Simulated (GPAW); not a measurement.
The system is TlCl.

```xyz
2
Lattice="3.8340 0.0000 0.0000 0.0000 3.8340 0.0000 0.0000 0.0000 3.8340" Properties=species:S:1:pos:R:3 pbc="T T T"
Tl    0.0000    0.0000    0.0000
Cl    1.9170    1.9170    1.9170
```

- Program: GPAW 26.7.0
- Task: relaxation of cell and atoms
- Functional: revPBE
- Dispersion: D3(BJ)
- Potentials or basis: the program's PAW data sets (release 1.2.1) made for this functional
- Cutoff: 600 eV
- Basis: pw
- k mesh: 7 × 7 × 7
- Occupations: fermi-dirac, width 0.05 eV
- Spin: no spin polarisation

At the start: pressure 1.2 GPa; volume 28.18 Å³/atom.

Problem. How do energy, volume and symmetry change on relaxing?

Solution. Over 12 steps the energy falls by 48.0 meV/atom and the volume is 30.46 Å³/atom (+8.1 %); space group Pm-3m (No. 221, to 0.05 Å).

Step by step:
```csv
step,energy change (eV),largest force (eV/Å),pressure (GPa),volume (Å³)
1,0.0000,0.0000,1.25,56.36
2,-0.0016,0.0000,1.46,56.54
3,-0.0063,0.0000,2.17,56.95
4,-0.0213,0.0000,4.30,57.69
5,-0.0712,0.0000,5.06,59.13
6,-0.0949,0.0000,-0.64,61.45
7,-0.0951,0.0000,-0.62,61.42
8,-0.0952,0.0000,-0.58,61.37
9,-0.0955,0.0000,-0.51,61.28
10,-0.0957,0.0000,-0.41,61.18
11,-0.0960,0.0000,-0.28,61.06
12,-0.0961,0.0000,-0.10,60.92
```

Final structure:
```
Tl Cl
1.0
     3.93488    0.00000    0.00000
     0.00000    3.93488    0.00000
     0.00000    0.00000    3.93488
Tl Cl
1 1
Cartesian
  0.0000 0.0000 0.0000
  1.9674 1.9674 1.9674
```

Caveat: the real-space grid changes only in steps as the cell moves.

Timing: the revPBE+D3(BJ) cell relaxation behind this (2 atoms in its input) took 3 min on one thread of Intel Xeon at 2.7 GHz. The host was shared with other jobs, which can slow a run.
